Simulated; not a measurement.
Crystal: SiTe2.

```
Te Si
1.0
     3.80047    0.00000    0.00000
    -1.90024    3.29130    0.00000
     0.00000    0.00000    7.07909
Te Si
2 1
Direct
  0.66667 0.33333 0.22659
  0.33333 0.66667 0.77341
  0.00000 0.00000 0.00000
```

The cell comes from a database or a generator and needn't be the stable form of this composition.

Base run:

```yaml
Program: an electronic-structure code
Functional: PBEsol
Potentials_or_basis: all-electron LAPW, scalar-relativistic
Cutoff: 202 eV
Density_cutoff: 809 eV
Basis_error_allowed: 0.001 eV/atom
k_mesh: 8 × 8 × 4
Occupations: fermi-dirac, width 0.05 eV
Spin: no spin polarisation
```

Its results: pressure -1.5 GPa.

**Question.** The run is repeated on the same cell with these changes: functional from PBEsol to LDA; basis error allowed from 0.001 eV/atom to 0.002 eV/atom. What comes out?

**Answer.** Pressure -2.5 GPa.

Caveats: this functional lacks dispersion, which binds the layers, so the pressure and a relaxed spacing across them are unreliable (some runs).

Not every run made on this cell is shown here.

Wall-clock times with 3 atoms in the input: PBEsol single point, 7.7 s; LDA band structure, 9.9 s. They ran on 2 threads of Arm Neoverse V2. The times give a sense of scale, and aren't a controlled comparison. The hosts were shared, and the program was a development build.
